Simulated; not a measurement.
Relaxation of LiPb

Theory: DFT PBEsol, scalar-relativistic, plane waves, PAW. Settings: 420 eV cutoff, 12×12×12 k-mesh, Gaussian smearing of 0.10 eV, no spin polarisation.

What was changed: relaxed at 1 GPa.

Spin–orbit coupling is left out, which can shift energies with elements as heavy as these.

Command:

```bash
dft run input.yaml --threads 1 --pin off --max-ram 2560MiB --backend cpu --events-out ev --progress --plain --runs-dir out
```

Input:

```yaml
crystal:
  lattice:
    - [2.4755152024, 1.4292393685, 2.0254239813]
    - [-2.4755152024, 1.4292393685, 2.0254239813]
    - [0.0, -2.858478737, 2.0254239813]
  atoms:
    - { symbol: Li, position: [0.5, 0.5, 0.5] }
    - { symbol: Pb, position: [0.0, 0.0, 0.0] }
basis:
  ecutwfc: 420
kpoints:
  mp_grid: { grid: [12, 12, 12] }
hamiltonian:
  xc: pbesol
scf:
  occupations: { method: gaussian, width: 0.1 }
output:
  forces: true
  stress: true
  eigenvalues: true
relax:
  adjacent_minimum: "off"
  f_tol: 0.008
  max_steps: 50
  cell: { stress_tol: 0.08, p_target: 1.0 }
```

F is the free energy. Steps run on the plane waves of an earlier cell, but the last one, and at times one on the way, on a freshly chosen basis, so a repeated geometry can differ a little in energy. The relaxation lowers the enthalpy F + PV at the target pressure, so F itself can rise.

Steps:

```json
{"step": "1", "F − F(1) (eV)": "0.0000", "largest force component (eV/Å)": "0.000", "V (Å³/atom)": "21.498", "P (GPa)": "0.37"}
{"step": "2", "F − F(1) (eV)": "0.0048", "largest force component (eV/Å)": "0.000", "V (Å³/atom)": "21.014", "P (GPa)": "1.28"}
{"step": "3", "F − F(1) (eV)": "0.0028", "largest force component (eV/Å)": "0.000", "V (Å³/atom)": "21.162", "P (GPa)": "0.99"}
{"step": "4", "F − F(1) (eV)": "0.0028", "largest force component (eV/Å)": "0.000", "V (Å³/atom)": "21.162", "P (GPa)": "0.99"}
```

Relaxed structure:

```yaml
crystal:
  lattice:
    - [2.46388, 1.42252, 2.01261]
    - [-2.46388, 1.42252, 2.01261]
    - [0.00000, -2.84504, 2.01261]
  atoms:
    - { symbol: Li, position: [0.50000, 0.50000, 0.50000] }
    - { symbol: Pb, position: [0.00000, 0.00000, 0.00000] }
```

It takes space group Pm-3m (No. 221, cubic). The conventional cell has a = 3.485 Å, b = 3.485 Å, c = 3.485 Å, α = 90.00°, β = 90.00°, γ = 90.00°. Li (site symmetry m-3m) is surrounded by 8 Pb at 3.02 Å. Pb (site symmetry m-3m) is surrounded by 8 Li at 3.02 Å.

The run converged. Time: 42 s on 1 thread of Arm Neoverse N1, on a shared host, peak memory 0.39 GiB.